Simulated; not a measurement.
Geometry optimisation: input, command and trajectory.

```yaml
crystal:
  lattice:
    - [8.1976014835, 2.8397324539, 0.0]
    - [-1.6395202967, -8.5191973617, 0.0]
    - [0.0, 0.0, -12.7928244327]
  atoms:
    - { symbol: W, position: [0.7653547972, 0.8062893107, 0.7500161376] }
    - { symbol: W, position: [0.4800111707, 0.3829605577, 0.7500157856] }
    - { symbol: W, position: [0.1937106893, 0.9590654866, 0.7500161376] }
    - { symbol: W, position: [0.902949387, 0.5199888293, 0.7500157856] }
    - { symbol: W, position: [0.6170394423, 0.097050613, 0.7500157856] }
    - { symbol: W, position: [0.0409345134, 0.2346452028, 0.7500161376] }
    - { symbol: W, position: [0.0953834978, 0.4761223678, 0.2499858503] }
    - { symbol: W, position: [0.5238776322, 0.61926113, 0.2499858503] }
    - { symbol: W, position: [0.2380129985, 0.190588, 0.2499863165] }
    - { symbol: W, position: [0.9525750015, 0.7619870015, 0.2499863165] }
    - { symbol: W, position: [0.6666666667, 0.3333333333, 0.2499886097] }
    - { symbol: W, position: [0.38073887, 0.9046165022, 0.2499858503] }
    - { symbol: W, position: [0.809412, 0.0474249985, 0.2499863165] }
    - { symbol: Se, position: [0.0982829018, 0.4773754013, 0.6220984612] }
    - { symbol: Se, position: [0.5226245987, 0.6209075005, 0.6220984612] }
    - { symbol: Se, position: [0.2389241006, 0.1962595928, 0.6184329838] }
    - { symbol: Se, position: [0.9573354922, 0.7610758994, 0.6184329838] }
    - { symbol: Se, position: [0.6666666667, 0.3333333333, 0.616433435] }
    - { symbol: Se, position: [0.3790924995, 0.9017170982, 0.6220984612] }
    - { symbol: Se, position: [0.8037404072, 0.0426645078, 0.6184329838] }
    - { symbol: Se, position: [0.3333333333, 0.6666666667, 0.1182493268] }
    - { symbol: Se, position: [0.7619201416, 0.809162655, 0.1181043141] }
    - { symbol: Se, position: [0.4763276179, 0.3813440689, 0.1182495504] }
    - { symbol: Se, position: [0.190837345, 0.9527574866, 0.1181043141] }
    - { symbol: Se, position: [0.9050164509, 0.5236723821, 0.1182495504] }
    - { symbol: Se, position: [0.6186559311, 0.0949835491, 0.1182495504] }
    - { symbol: Se, position: [0.0472425134, 0.2380798584, 0.1181043141] }
    - { symbol: Se, position: [0.0982809474, 0.4773760641, 0.87793003] }
    - { symbol: Se, position: [0.5226239359, 0.6209048833, 0.87793003] }
    - { symbol: Se, position: [0.2389185467, 0.1962615191, 0.8815991906] }
    - { symbol: Se, position: [0.9573429724, 0.7610814533, 0.8815991906] }
    - { symbol: Se, position: [0.6666666667, 0.3333333333, 0.8835924421] }
    - { symbol: Se, position: [0.3790951167, 0.9017190526, 0.87793003] }
    - { symbol: Se, position: [0.8037384809, 0.0426570276, 0.8815991906] }
    - { symbol: Se, position: [0.3333333333, 0.6666666667, 0.3817239376] }
    - { symbol: Se, position: [0.7619216971, 0.8091626715, 0.3818672158] }
    - { symbol: Se, position: [0.4763253707, 0.3813463887, 0.3817235199] }
    - { symbol: Se, position: [0.1908373285, 0.9527590257, 0.3818672158] }
    - { symbol: Se, position: [0.905021018, 0.5236746293, 0.3817235199] }
    - { symbol: Se, position: [0.6186536113, 0.094978982, 0.3817235199] }
    - { symbol: Se, position: [0.0472409743, 0.2380783029, 0.3818672158] }
  host:
    lattice:
      - [3.2790405934, 0.0, 0.0]
      - [-1.6395202967, 2.8397324539, 0.0]
      - [0.0, 0.0, 12.7928244327]
    atoms:
      - { symbol: W, position: [0.6666666667, 0.3333333333, 0.2500158187] }
      - { symbol: W, position: [0.3333333333, 0.6666666667, 0.7499841813] }
      - { symbol: Se, position: [0.3333333333, 0.6666666667, 0.3816757244] }
      - { symbol: Se, position: [0.6666666667, 0.3333333333, 0.881643647] }
      - { symbol: Se, position: [0.3333333333, 0.6666666667, 0.118356353] }
      - { symbol: Se, position: [0.6666666667, 0.3333333333, 0.6183242756] }
basis:
  ecutwfc: 420
  xc_grid: 2
kpoints:
  mp_grid: { grid: [2, 2, 2], shift: [0.0, 0.0, 0.0] }
hamiltonian:
  xc: pbe
  dispersion: d3bj
scf:
  occupations: { method: gaussian, width: 0.01 }
output:
  forces: true
  stress: false
  eigenvalues: true
  charged_corrections:
    defect_position: [0.33333333, 0.66666667, 0.74998418]
    epsilon: [[15.759, 0.0, 0.0], [0.0, 15.759, 0.0], [0.0, 0.0, 8.2223]]
  write_density: true
  write_potential: true
  elf: true
  volumetric_format: npy
relax:
  adjacent_minimum: "off"
  f_tol: 0.025
  max_steps: 45
```

```bash
dft run input.yaml --threads 4 --pin off --max-ram 10240MiB --backend cpu --events-out ev --progress --plain --runs-dir out
```

Level of theory: DFT PBE+D3(BJ), scalar-relativistic, plane waves, PAW.

The cell holds a point defect: W vacancy (site d), neutral.

Of 6 frames 4 are shown, positions in Å and forces in eV/Å; the SCF threshold varies from step to step. The mark taken_back stands on steps that the optimiser undid.

```xyz
41
Lattice="8.1976 2.8397 0.0000 -1.6395 -8.5192 0.0000 0.0000 0.0000 -12.7928" Properties=species:S:1:pos:R:3:forces:R:3 pbc="T T T" step=1 free_energy_over_end_meV_per_atom=0.50
W     4.9521   -4.6955   -9.5948   -0.0996   -0.0367    0.0002
W     3.3071   -1.8994   -9.5948    0.0951    0.0309    0.0004
W     0.0156   -7.6204   -9.5948    0.0180    0.1046    0.0002
W     6.5495   -1.8658   -9.5948   -0.0743    0.0669    0.0004
W     4.8991    0.9254   -9.5948   -0.0208   -0.0978    0.0004
W    -0.0491   -1.8827   -9.5948    0.0816   -0.0679    0.0002
W     0.0013   -3.7853   -3.1980   -0.0057   -0.0045   -0.0002
W     3.2792   -3.7879   -3.1980   -0.0010    0.0072   -0.0002
W     1.6387   -0.9478   -3.1980   -0.0037    0.0058    0.0000
W     6.5595   -3.7865   -3.1980   -0.0032   -0.0061    0.0000
W     4.9186   -0.9466   -3.1981    0.0000    0.0000    0.0002
W     1.6380   -6.6254   -3.1980    0.0067   -0.0027   -0.0002
W     6.5575    1.8945   -3.1980    0.0069    0.0003    0.0000
Se    0.0230   -3.7878   -7.9584    0.0311   -0.0166    0.0673
Se    3.2663   -3.8055   -7.9584   -0.0299   -0.0186    0.0673
Se    1.6368   -0.9935   -7.9115    0.0166   -0.0104    0.0066
Se    6.6001   -3.7652   -7.9115    0.0007    0.0196    0.0066
Se    4.9186   -0.9466   -7.8859    0.0000    0.0000    0.1522
Se    1.6293   -6.6054   -7.9584   -0.0012    0.0352    0.0673
Se    6.5188    1.9189   -7.9115   -0.0173   -0.0091    0.0066
Se    1.6395   -4.7329   -1.5127    0.0000    0.0000    0.0036
Se    4.9193   -4.7298   -1.5109    0.0102   -0.0096   -0.0044
Se    3.2795   -1.8961   -1.5127    0.0041    0.0020   -0.0004
Se    0.0023   -7.5748   -1.5109   -0.0134   -0.0040   -0.0044
Se    6.5604   -1.8913   -1.5127   -0.0037    0.0025   -0.0004
Se    4.9158    0.9476   -1.5127   -0.0003   -0.0045   -0.0004
Se   -0.0031   -1.8941   -1.5109    0.0032    0.0136   -0.0044
Se    0.0230   -3.7878  -11.2312    0.0313   -0.0166   -0.0673
Se    3.2663   -3.8055  -11.2312   -0.0301   -0.0188   -0.0673
Se    1.6368   -0.9935  -11.2781    0.0171   -0.0102   -0.0062
Se    6.6001   -3.7652  -11.2781    0.0003    0.0199   -0.0062
Se    4.9186   -0.9466  -11.3036    0.0000    0.0000   -0.1526
Se    1.6293   -6.6054  -11.2312   -0.0013    0.0354   -0.0673
Se    6.5188    1.9190  -11.2781   -0.0173   -0.0097   -0.0062
Se    1.6395   -4.7329   -4.8833    0.0000    0.0000   -0.0037
Se    4.9193   -4.7298   -4.8852    0.0100   -0.0096    0.0040
Se    3.2795   -1.8961   -4.8833    0.0041    0.0021   -0.0001
Se    0.0023   -7.5748   -4.8852   -0.0133   -0.0038    0.0040
Se    6.5604   -1.8913   -4.8833   -0.0039    0.0025   -0.0001
Se    4.9158    0.9477   -4.8833   -0.0002   -0.0046   -0.0001
Se   -0.0031   -1.8941   -4.8852    0.0033    0.0135    0.0040
41
Lattice="8.1976 2.8397 0.0000 -1.6395 -8.5192 0.0000 0.0000 0.0000 -12.7928" Properties=species:S:1:pos:R:3:forces:R:3 pbc="T T T" step=2 free_energy_over_end_meV_per_atom=0.52 taken_back
W     4.9175   -4.7034   -9.5933    0.0721    0.0908    0.0003
W     3.3510   -1.8992   -9.5933    0.0998    0.0563   -0.0001
W     0.0261   -7.5865   -9.5933    0.0426   -0.1079    0.0003
W     6.5274   -1.8278   -9.5933   -0.0987    0.0582   -0.0001
W     4.8774    0.8873   -9.5933   -0.0011   -0.1146   -0.0001
W    -0.0250   -1.9088   -9.5933   -0.1147    0.0170    0.0003
W     0.0003   -3.7839   -3.1994    0.0098    0.0042    0.0003
W     3.2810   -3.7878   -3.1994   -0.0013   -0.0106    0.0003
W     1.6403   -0.9463   -3.1994   -0.0044   -0.0128    0.0004
W     6.5574   -3.7858   -3.1994    0.0132    0.0026    0.0004
W     4.9186   -0.9466   -3.1994    0.0000    0.0000    0.0002
W     1.6373   -6.6270   -3.1994   -0.0085    0.0064    0.0003
W     6.5580    1.8923   -3.1994   -0.0089    0.0102    0.0004
Se    0.0230   -3.8003   -7.9362    0.0033    0.0735   -0.1317
Se    3.2554   -3.7992   -7.9362    0.0620   -0.0397   -0.1317
Se    1.6653   -0.9855   -7.9277   -0.1234    0.0316    0.0147
Se    6.5789   -3.7445   -7.9277    0.0343   -0.1226    0.0147
Se    4.9186   -0.9466   -7.8318    0.0000    0.0000   -0.1424
Se    1.6402   -6.5991   -7.9362   -0.0653   -0.0339   -0.1317
Se    6.5115    1.8903   -7.9277    0.0890    0.0911    0.0147
Se    1.6395   -4.7329   -1.5151    0.0000    0.0000   -0.0195
Se    4.9211   -4.7333   -1.5126   -0.0153    0.0067    0.0118
Se    3.2808   -1.8957   -1.5139   -0.0108   -0.0063   -0.0116
Se   -0.0016   -7.5746   -1.5126    0.0134    0.0099    0.0118
Se    6.5594   -1.8903   -1.5139    0.0108   -0.0062   -0.0116
Se    4.9154    0.9463   -1.5139    0.0000    0.0125   -0.0116
Se   -0.0009   -1.8908   -1.5126    0.0018   -0.0166    0.0118
Se    0.0230   -3.8004  -11.2505    0.0029    0.0734    0.1290
Se    3.2554   -3.7992  -11.2505    0.0621   -0.0392    0.1290
Se    1.6654   -0.9854  -11.2589   -0.1233    0.0314   -0.0178
Se    6.5788   -3.7445  -11.2589    0.0344   -0.1225   -0.0178
Se    4.9186   -0.9466  -11.3549    0.0000    0.0000    0.1394
Se    1.6402   -6.5991  -11.2505   -0.0650   -0.0342    0.1290
Se    6.5115    1.8902  -11.2589    0.0889    0.0911   -0.0178
Se    1.6395   -4.7329   -4.8838    0.0000    0.0000    0.0224
Se    4.9211   -4.7333   -4.8863   -0.0151    0.0071   -0.0096
Se    3.2808   -1.8957   -4.8849   -0.0109   -0.0069    0.0143
Se   -0.0016   -7.5746   -4.8863    0.0137    0.0095   -0.0096
Se    6.5594   -1.8903   -4.8849    0.0115   -0.0060    0.0143
Se    4.9155    0.9463   -4.8849   -0.0005    0.0129    0.0143
Se   -0.0009   -1.8908   -4.8863    0.0014   -0.0166   -0.0096
41
Lattice="8.1976 2.8397 0.0000 -1.6395 -8.5192 0.0000 0.0000 0.0000 -12.7928" Properties=species:S:1:pos:R:3:forces:R:3 pbc="T T T" step=3 free_energy_over_end_meV_per_atom=0.14
W     4.9394   -4.6973   -9.5949   -0.0076    0.0078   -0.0002
W     3.3278   -1.8958   -9.5949    0.0895    0.0322   -0.0001
W     0.0204   -7.6084   -9.5949    0.0106    0.0027   -0.0002
W     6.5360   -1.8496   -9.5949   -0.0726    0.0614   -0.0001
W     4.8919    0.9057   -9.5949   -0.0169   -0.0936   -0.0001
W    -0.0412   -1.8929   -9.5949   -0.0030   -0.0105   -0.0002
W     0.0010   -3.7845   -3.1980    0.0003   -0.0001    0.0001
W     3.2801   -3.7881   -3.1980   -0.0002   -0.0003    0.0001
W     1.6388   -0.9470   -3.1980    0.0001   -0.0016    0.0000
W     6.5588   -3.7867   -3.1980    0.0013    0.0009    0.0000
W     4.9186   -0.9466   -3.1980    0.0000    0.0000    0.0000
W     1.6374   -6.6260   -3.1980   -0.0001    0.0003    0.0001
W     6.5581    1.8940   -3.1980   -0.0014    0.0007    0.0000
Se    0.0234   -3.7925   -7.9526    0.0074    0.0045   -0.0051
Se    3.2620   -3.8035   -7.9526    0.0002   -0.0086   -0.0051
Se    1.6452   -0.9912   -7.9180   -0.0015   -0.0014   -0.0017
Se    6.5939   -3.7591   -7.9180    0.0020   -0.0006   -0.0017
Se    4.9186   -0.9466   -7.8598    0.0000    0.0000    0.0221
Se    1.6331   -6.6027   -7.9526   -0.0075    0.0042   -0.0051
Se    6.5166    1.9106   -7.9180   -0.0005    0.0020   -0.0017
Se    1.6395   -4.7329   -1.5133    0.0000    0.0000   -0.0017
Se    4.9201   -4.7313   -1.5107   -0.0006   -0.0006    0.0003
Se    3.2797   -1.8960   -1.5130    0.0002   -0.0005   -0.0013
Se    0.0006   -7.5748   -1.5107   -0.0002    0.0008    0.0003
Se    6.5602   -1.8912   -1.5130    0.0004    0.0004   -0.0013
Se    4.9157    0.9475   -1.5130   -0.0005    0.0001   -0.0013
Se   -0.0021   -1.8926   -1.5107    0.0008   -0.0003    0.0003
Se    0.0234   -3.7925  -11.2372    0.0076    0.0045    0.0057
Se    3.2620   -3.8035  -11.2372    0.0001   -0.0088    0.0057
Se    1.6452   -0.9912  -11.2718   -0.0017   -0.0014    0.0024
Se    6.5939   -3.7591  -11.2718    0.0020   -0.0008    0.0024
Se    4.9186   -0.9466  -11.3300    0.0000    0.0000   -0.0214
Se    1.6332   -6.6027  -11.2372   -0.0077    0.0043    0.0057
Se    6.5166    1.9106  -11.2718   -0.0003    0.0021    0.0024
Se    1.6395   -4.7329   -4.8826    0.0000    0.0000    0.0010
Se    4.9201   -4.7313   -4.8852   -0.0007   -0.0006   -0.0008
Se    3.2797   -1.8960   -4.8829    0.0002   -0.0004    0.0007
Se    0.0006   -7.5748   -4.8852   -0.0002    0.0009   -0.0008
Se    6.5603   -1.8911   -4.8829    0.0003    0.0003    0.0007
Se    4.9157    0.9475   -4.8829   -0.0004    0.0001    0.0007
Se   -0.0021   -1.8926   -4.8852    0.0009   -0.0002   -0.0008
41
Lattice="8.1976 2.8397 0.0000 -1.6395 -8.5192 0.0000 0.0000 0.0000 -12.7928" Properties=species:S:1:pos:R:3:forces:R:3 pbc="T T T" step=6 free_energy_over_end_meV_per_atom=0.00
W     4.9388   -4.6875   -9.5946    0.0155   -0.0074   -0.0001
W     3.3587   -1.8828   -9.5946    0.0021    0.0052   -0.0001
W     0.0292   -7.6128   -9.5946   -0.0141   -0.0098   -0.0001
W     6.5093   -1.8293   -9.5946   -0.0055   -0.0008   -0.0001
W     4.8877    0.8724   -9.5946    0.0034   -0.0044   -0.0001
W    -0.0494   -1.8983   -9.5946   -0.0014    0.0171   -0.0001
W     0.0015   -3.7836   -3.1982   -0.0021   -0.0001    0.0000
W     3.2807   -3.7890   -3.1982    0.0009    0.0019    0.0000
W     1.6385   -0.9472   -3.1982   -0.0014    0.0024    0.0001
W     6.5592   -3.7869   -3.1982   -0.0014   -0.0025    0.0001
W     4.9186   -0.9466   -3.1982    0.0000    0.0000    0.0001
W     1.6364   -6.6262   -3.1982    0.0012   -0.0018    0.0000
W     6.5581    1.8944   -3.1982    0.0028    0.0000    0.0001
Se    0.0161   -3.7934   -7.9552   -0.0107    0.0165   -0.0093
Se    3.2649   -3.7967   -7.9552    0.0196    0.0010   -0.0093
Se    1.6464   -1.0004   -7.9243    0.0117    0.0047    0.0042
Se    6.6012   -3.7535   -7.9243   -0.0100    0.0078    0.0042
Se    4.9186   -0.9466   -7.8272    0.0000    0.0000   -0.0046
Se    1.6376   -6.6086   -7.9552   -0.0090   -0.0175   -0.0093
Se    6.5081    1.9141   -7.9243   -0.0018   -0.0125    0.0042
Se    1.6395   -4.7329   -1.5136    0.0000    0.0000    0.0028
Se    4.9206   -4.7313   -1.5105   -0.0003    0.0001    0.0008
Se    3.2796   -1.8967   -1.5141   -0.0008    0.0012    0.0016
Se    0.0003   -7.5752   -1.5105    0.0003    0.0002    0.0008
Se    6.5609   -1.8909   -1.5141   -0.0007   -0.0012    0.0016
Se    4.9152    0.9479   -1.5141    0.0014    0.0001    0.0016
Se   -0.0024   -1.8921   -1.5105    0.0001   -0.0004    0.0008
Se    0.0161   -3.7934  -11.2340   -0.0107    0.0165    0.0093
Se    3.2649   -3.7967  -11.2340    0.0197    0.0010    0.0093
Se    1.6464   -1.0004  -11.2650    0.0117    0.0047   -0.0041
Se    6.6012   -3.7535  -11.2650   -0.0099    0.0078   -0.0041
Se    4.9186   -0.9466  -11.3620    0.0000    0.0000    0.0048
Se    1.6376   -6.6086  -11.2340   -0.0089   -0.0176    0.0093
Se    6.5081    1.9141  -11.2650   -0.0018   -0.0125   -0.0041
Se    1.6395   -4.7329   -4.8828    0.0000    0.0000   -0.0029
Se    4.9206   -4.7313   -4.8859   -0.0004    0.0001   -0.0009
Se    3.2796   -1.8967   -4.8823   -0.0008    0.0012   -0.0016
Se    0.0003   -7.5752   -4.8859    0.0003    0.0003   -0.0009
Se    6.5609   -1.8909   -4.8823   -0.0006   -0.0013   -0.0016
Se    4.9152    0.9479   -4.8823    0.0014    0.0001   -0.0016
Se   -0.0024   -1.8921   -4.8859    0.0001   -0.0004   -0.0009
```

The run took 5 min on 4 threads of Arm Neoverse V1 (shared host), peak memory 5.2 GiB.

Spin–orbit coupling is left out, which can shift energies with elements as heavy as these.